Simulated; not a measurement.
Space group P4/nmm:1 (No. 129). a = 4.401 Å, b = 4.401 Å, c = 7.240 Å, α = 90.00°, β = 90.00°, γ = 90.00°
```tsv
atom	site	symmetry	x	y	z
Ba	2c	4mm	0.5000	0.0000	0.1920
Br	2c	4mm	0.5000	0.0000	0.6491
F	2a	-4m2	0.0000	0.0000	0.0000
```

Equation of state of this BaBrF structure (not necessarily the ground state), with shape and atoms relaxed at each volume where symmetry leaves them free. Level of theory: DFT LDA, scalar-relativistic, plane waves, PAW.

Settings: cutoff 420 eV, Γ-centred mesh 6×6×4 on the computed 6-atom cell, Gaussian smearing of 0.02 eV; no spin polarisation.

```json
{"V (Å³/atom)": "21.970", "E − E(largest V) (meV/atom)": "3.15", "P (GPa)": "3.64", "gap on mesh (eV)": "4.38"}
{"V (Å³/atom)": "22.671", "E − E(largest V) (meV/atom)": "-8.30", "P (GPa)": "1.65", "gap on mesh (eV)": "4.46"}
{"V (Å³/atom)": "23.373", "E − E(largest V) (meV/atom)": "-11.76", "P (GPa)": "-0.01", "gap on mesh (eV)": "4.53"}
{"V (Å³/atom)": "24.074", "E − E(largest V) (meV/atom)": "-8.61", "P (GPa)": "-1.39", "gap on mesh (eV)": "4.59"}
{"V (Å³/atom)": "24.775", "E − E(largest V) (meV/atom)": "0.00", "P (GPa)": "-2.52", "gap on mesh (eV)": "4.65"}
```

Question: Fit a third-order Birch–Murnaghan equation to E(V).

Answer: V0 = 23.37 Å³/atom, B0 = 50 GPa, B0' = 5.3.

Spin-orbit coupling is left out, which matters for the bands of heavy elements.

The gaps are read on the mesh, which can miss the band edges, so they can be too wide.

Cost: 5 runs of about 2.9 core-minutes in all, on Arm Neoverse V2 (shared hosts).